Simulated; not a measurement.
HfOs:

```
Os Hf
1.0
     3.23900    0.00000    0.00000
     0.00000    3.23900    0.00000
     0.00000    0.00000    3.23900
Os Hf
1 1
Cartesian
  1.6195 1.6195 1.6195
  0.0000 0.0000 0.0000
```

Base run:

- Program: an electronic-structure code
- Functional: PBEsol
- Potentials or basis: built-in PAW
- Cutoff: 420 eV
- Density cutoff: 1680 eV
- k mesh: 8 × 8 × 8
- Occupations: fermi-dirac, width 0.05 eV
- Spin: no spin polarisation

Its results: pressure -3.3 GPa.

Problem. After a change of settings the same cell gave: pressure -2.7 GPa. Which change was it?
A. functional from PBEsol to r2SCAN; cutoff from 420 eV to 500 eV; density cutoff from 1680 eV to 2000 eV; k mesh from 8 × 8 × 8 to 5 × 5 × 5
B. k mesh from 8 × 8 × 8 to 5 × 5 × 5
C. functional from PBEsol to LDA; occupations from fermi-dirac, width 0.05 eV to gaussian, width 0.1 eV
D. functional from PBEsol to LDA; k mesh from 8 × 8 × 8 to 5 × 5 × 5

Solution. B.

Caveats: some runs use coarse meshes; the PAW data sets come from PBE, with cores solved anew for the run's functional, which leaves a small shift of forces and pressure; the density of states is complete only up to the lowest level of the last band computed (some runs).

Not every run made on this cell is shown here.

Run times: 9 timed runs behind this (inputs of 2 atoms) took 1.4 to 27 s of wall time each (median 2.4 s), on 1 to 2 threads of various Arm Neoverse and Intel Xeon processors. For example: LDA single point, 1.5 s on one thread; PBEsol band structure with spin-orbit coupling, 14 s on 2 threads. This isn't a like-for-like benchmark. The hosts were shared with other jobs. The program was a development build.
